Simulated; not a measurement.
**TlBi under changes of volume**

One of the cells (31.801 Å³/atom); the others are scaled copies at fixed shape and fractional positions:

```
CELL_PARAMETERS angstrom
3.99171 0.00000 0.00000
0.00000 3.99171 0.00000
0.00000 0.00000 3.99171
ATOMIC_POSITIONS crystal
Bi 0.50000 0.50000 0.50000
Tl 0.00000 0.00000 0.00000
```

The cell comes from a database or a generator and needn't be the stable form of this composition.

| Item | Value |
| --- | --- |
| Program | unnamed code |
| Functional | PBE |
| Potentials or basis | all-electron LAPW, scalar-relativistic |
| Cutoff | 172 eV (chosen from the basis error) |
| Basis error allowed | 0.0005 eV/atom |
| k mesh | 7 × 7 × 7 |
| Occupations | fermi-dirac, width 0.05 eV |
| Spin | no spin polarisation |

```tsv
volume (Å³/atom)	energy over the lowest point (meV/atom)	pressure (GPa)
29.893	?	?
30.529	5.10	1.4
31.165	0.91	0.6
31.801	0.00	-0.2
32.437	1.99	-0.8
33.073	6.51	-1.4
33.710	13.21	-1.9
```

Q: What does the run at 29.893 Å³/atom give?

A: Energy over the lowest point 12.99 meV/atom; pressure 2.4 GPa.

Worked out: A Birch-Murnaghan fit of order 3 (a polynomial in V^(-2/3)) to the other rows has its minimum at 31.67 Å³/atom with B0 = V·E''(V) = 37 GPa and B' = 5.8. It gives 13.09 meV/atom at 29.893 Å³/atom, against the run's 12.99, and -dE/dV = 2.5 GPa, against 2.4.

Energies are extrapolated to zero smearing.

Time and hardware: 7 timed runs behind this (PBE single point; inputs of 2 atoms) needed 2.8 to 3.1 s of wall time each (median 3 s), on one thread of AMD EPYC 9R45 (Zen 5). Launch command: `dft run input.yaml --threads 1 --pin off --max-ram 3072MiB --backend cpu --events-out ev --progress --plain --runs-dir out`. The hosts were shared with other jobs. The program was a development build.
